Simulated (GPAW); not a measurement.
Runs of GPAW 26.7.0 on C. It takes space group P6_3/mmc (No. 194, hexagonal). Conventional cell: a = 2.522 Å, b = 2.522 Å, c = 8.237 Å, α = 90.00°, β = 90.00°, γ = 120.00°. Around C (site symmetry 3m) lie 4 C at 1.54 Å. C (site symmetry 3m) has 4 C at 1.54 Å as nearest neighbours. This is a hexagonal form of diamond, not graphite.

```csv
task,level,potentials or basis,cell,k mesh,cutoff (eV),convergence,supercell,supercell k mesh,displacement,relaxed first,grid spacing,gap on the mesh (eV),pressure (GPa),relaxed volume (Å³/atom),largest force (eV/Å)
phonons,PBE+D3(BJ)+ATM,"GPAW PAW data sets (gpaw-data 1.2.1), fd",atoms relaxed,10 × 10 × 3,-,density=1e-06 eigenstates=1e-09,1 × 1 × 1,10 × 10 × 3,0.01,ions,0.16 Å,4.47,-,-,-
band structure,BEEF-vdW,"GPAW PAW data sets (gpaw-data 1.2.1), pw",as given,7 × 7 × 2,800,-,-,-,-,-,-,(b),-,-,(a)
relaxation of cell and atoms,revPBE+D3(BJ),"the program's PAW data sets (release 1.2.1) made for this functional, pw",relaxed,7 × 7 × 2,800,-,-,-,-,-,-,4.57,0.2,5.61,0.01
Wannier functions,vdW-DF2,"GPAW PAW data sets (gpaw-data 1.2.1), pw",as given,12 × 12 × 4,800,-,-,-,-,-,-,4.98,-,-,0.36
relaxation of cell and atoms,PBE+D4,"GPAW PAW data sets (gpaw-data 1.2.1), pw",relaxed,7 × 7 × 2,800,-,-,-,-,-,-,4.57,0.1,5.63,-
```

Alike in all rows: no spin polarisation; smearing fermi-dirac 0.05 eV.

Task: Estimate the missing entries.

Result: (a) 0.33; (b) 4.61.

Caveats: an odd mesh through Γ misses points on the zone boundary, where band edges often lie (some runs); the PAW data sets were made with another functional, which shifts forces and pressure a little (some runs); the real-space grid changes only in steps as the cell moves (some runs); the real-space grid adds noise to forces (some runs); Wannier best start found once (some runs).

Not every run made on this cell is shown here.

Run times: 5 timed runs behind this needed 73 s to 33 min of wall time each (median 4.4 min), on one thread of various AMD EPYC and Arm Neoverse processors. Among them: BEEF-vdW band structure, 73 s; revPBE+D3(BJ) cell relaxation, 2.6 min; PBE+D4 cell relaxation, 4.4 min. The times give a sense of scale, and aren't a controlled comparison. The hosts were shared with other jobs, which can slow a run.
